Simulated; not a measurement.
# MgSe: what symmetry allows forces and stress to be

```yaml
crystal:
  lattice:
    - [4.36027, 0.00000, 0.00000]
    - [-2.18013, 3.77610, 0.00000]
    - [0.00000, 0.00000, 6.42735]
  atoms:
    - { symbol: Mg, position: [0.66667, 0.33333, 0.50711] }
    - { symbol: Mg, position: [0.33333, 0.66667, 0.00711] }
    - { symbol: Se, position: [0.66667, 0.33333, 0.86789] }
    - { symbol: Se, position: [0.33333, 0.66667, 0.36789] }
```

All numbers below come from DFT PBEsol, scalar-relativistic, plane waves, PAW.

Plane waves to 420 eV, a k mesh through Γ of 9×9×4 on the computed 4-atom cell and Gaussian smearing (0.02 eV); no spin polarisation.

This distorted cell has space group P6_3mc, with 12 operations.

Q: Without a calculation: in which directions can each atom feel a force?

A: A force must be left unchanged by every operation that keeps its atom in place, so it lies in the space that those operations leave fixed. Atoms that the group maps onto each other feel forces of one size.
```csv
atom,site symmetry,operations at the site,equivalent to atom,allowed force (Cartesian)
Mg1,3m.,6,1,"along (0.00, 0.00, 1.00)"
Mg2,3m.,6,1,"along (0.00, 0.00, 1.00)"
Se3,3m.,6,3,"along (0.00, 0.00, 1.00)"
Se4,3m.,6,3,"along (0.00, 0.00, 1.00)"
```

That leaves 2 independent force components of 12, tied by 1 condition that the forces sum to zero, so 1 remains. A relaxation in this cell that keeps the symmetry moves the atoms in these directions alone.

Q: And the stress tensor?

A: It must be invariant under the point group, which leaves 2 independent components: yz, xz, xy vanish; xx = yy.

Q: Do the computed values obey this?

A: Yes. Forces (eV/Å):
```
Mg1  0.000  0.000 -1.867
Mg2  0.000  0.000 -1.867
Se3  0.000  0.000  1.867
Se4  0.000  0.000  1.867
```

Stress (GPa, compression positive, xx yy zz yz xz xy): -3.46 -3.46 11.37 0.00 0.00 0.00. The program imposes the same operations on density, forces and stress, so this confirms the analysis and is no independent test of the calculation.

This wurtzite form isn't the usual stable structure of the compound.

Run time: the PBEsol single point behind this (4 atoms in its input) took 20 s of wall time on one thread (processor not recorded). The command was `dft run input.yaml --threads 1 --pin off --max-ram 1331MiB --backend cpu --events-out ev --progress --plain --runs-dir out`. The program was a development build.
